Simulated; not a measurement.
## InClO: energy from the work of forces and stress

```
CELL_PARAMETERS angstrom
3.54801 0.00000 0.00000
0.00000 4.10001 0.00000
0.00000 0.00000 8.40577
ATOMIC_POSITIONS crystal
In 0.00000 0.00000 0.11849
In 0.50000 0.50000 0.88151
Cl 0.00000 0.50000 0.66711
Cl 0.50000 0.00000 0.33289
O 0.50000 0.00000 0.95547
O 0.00000 0.50000 0.04453
```

Level of theory: DFT PBEsol, scalar-relativistic, plane waves, PAW.

Plane waves to 420 eV, a k mesh through Γ of 8×8×4 on the computed 6-atom cell and Gaussian smearing (0.02 eV); no spin polarisation.

At the start the stress (GPa, compression positive, xx yy zz yz xz xy) is -1.03 -0.12 -0.37 0.00 0.00 0.00 and the forces (eV/Å) are In1 (0.00, 0.00, 0.02); In2 (0.00, 0.00, -0.02); Cl3 (0.00, 0.00, 0.06); Cl4 (0.00, 0.00, -0.06); O5 (0.00, 0.00, 0.08); O6 (0.00, 0.00, -0.08). Each variant moves atoms by u and then strains the cell by ε, so an atom ends at (r + u)(1 + ε); shears are tensor components, each standing twice in ε. The starting volume is 122.28 Å³.

Variant 1: strain (xx yy zz yz xz xy, %) 4.53 5.94 4.36 -0.81 0.32 -0.22, moves (Å) In1 (-0.010, -0.013, -0.004); In2 (0.012, -0.001, 0.011); Cl3 (0.017, 0.019, -0.006); Cl4 (0.021, 0.016, -0.004); O5 (-0.026, 0.004, 0.032); O6 (-0.014, -0.026, -0.029). There the stress is -10.29 -9.10 -7.87 0.49 -0.01 0.17 GPa and the forces (eV/Å) are In1 (0.00, 0.08, -0.58); In2 (-0.08, -0.07, 0.49); Cl3 (0.00, -0.04, 1.00); Cl4 (-0.02, -0.02, -0.90); O5 (0.08, -0.17, 0.31); O6 (0.02, 0.22, -0.31).

Variant 2: strain (xx yy zz yz xz xy, %) -1.12 -0.85 -1.74 -0.10 -0.33 -0.09, moves (Å) In1 (-0.038, -0.012, 0.005); In2 (-0.022, 0.033, 0.017); Cl3 (0.036, 0.090, -0.090); Cl4 (-0.063, 0.042, 0.038); O5 (0.020, -0.093, 0.100); O6 (0.067, -0.060, -0.070). There the stress is 3.41 4.19 2.38 1.12 0.35 0.33 GPa and the forces (eV/Å) are In1 (0.42, -0.35, 0.70); In2 (0.65, -1.38, -1.22); Cl3 (-0.15, -0.10, 0.39); Cl4 (0.11, -0.03, 0.13); O5 (-0.26, 1.55, -0.55); O6 (-0.77, 0.31, 0.55).

Variant 3: no strain, moves (Å) Cl4 (0.375, 0.000, 0.000). There the stress is 0.25 0.28 2.37 0.00 -2.45 0.00 GPa and the forces (eV/Å) are In1 (1.20, 0.00, -1.15); In2 (-0.04, 0.00, 0.01); Cl3 (0.02, 0.00, 0.07); Cl4 (-1.20, 0.00, 1.10); O5 (-0.15, 0.00, 0.18); O6 (0.17, 0.00, -0.19).

Variant 4: strain (xx yy zz yz xz xy, %) -3.37 3.15 2.60 -6.00 -0.25 3.54, moves (Å) In1 (0.056, -0.054, 0.020); In2 (-0.003, 0.014, 0.001); Cl3 (-0.018, -0.087, -0.118); Cl4 (-0.057, 0.012, -0.014); O5 (0.059, -0.005, 0.022); O6 (-0.038, 0.122, 0.087). There the stress is 0.36 1.28 -3.71 4.64 0.74 -2.26 GPa and the forces (eV/Å) are In1 (-0.32, 2.90, 0.04); In2 (0.05, -1.01, 0.04); Cl3 (0.05, -0.10, 1.09); Cl4 (0.31, 0.25, 0.26); O5 (-0.31, 0.76, -0.20); O6 (0.22, -2.80, -1.23).

Q: Estimate each change of free energy from forces and stresses by the trapezoid rule along the path (r + tu)(1 + tε), t from 0 to 1, and compare with the computed change.

A: The derivative of the energy along the path is −F·u(1 + tε) for the atoms and −V σ(1 + tε)⁻¹ : ε for the cell, with F, σ and V taken at t (σ positive in compression; 1 eV/Å³ = 160.2 GPa). Averaging t = 0 and t = 1 gives, in meV per atom:
```
variant work on atoms work on cell sum computed
      1           -1.5          99.4   97.9     107.3
      2           37.0           6.3   43.2      41.6
      3           37.5           0.0   37.5      35.0
      4           67.2          47.3  114.4     121.7
```

The rule is exact for a quadratic energy surface and overshoots a term ct³ by c/2, so the difference between the last two columns measures the net anharmonic part along the path (terms of opposite sign can cancel, and the finite basis adds a little): 4 to 9 % here.

Each cell of InClO holds layers, and where no dispersion correction was added their binding is poorly described.

Run times: 5 timed runs behind this (PBEsol single point; inputs of 6 atoms) needed 35 s to 2.1 min of wall time each (median 83 s), on one thread (processor not recorded). The program was a development build.
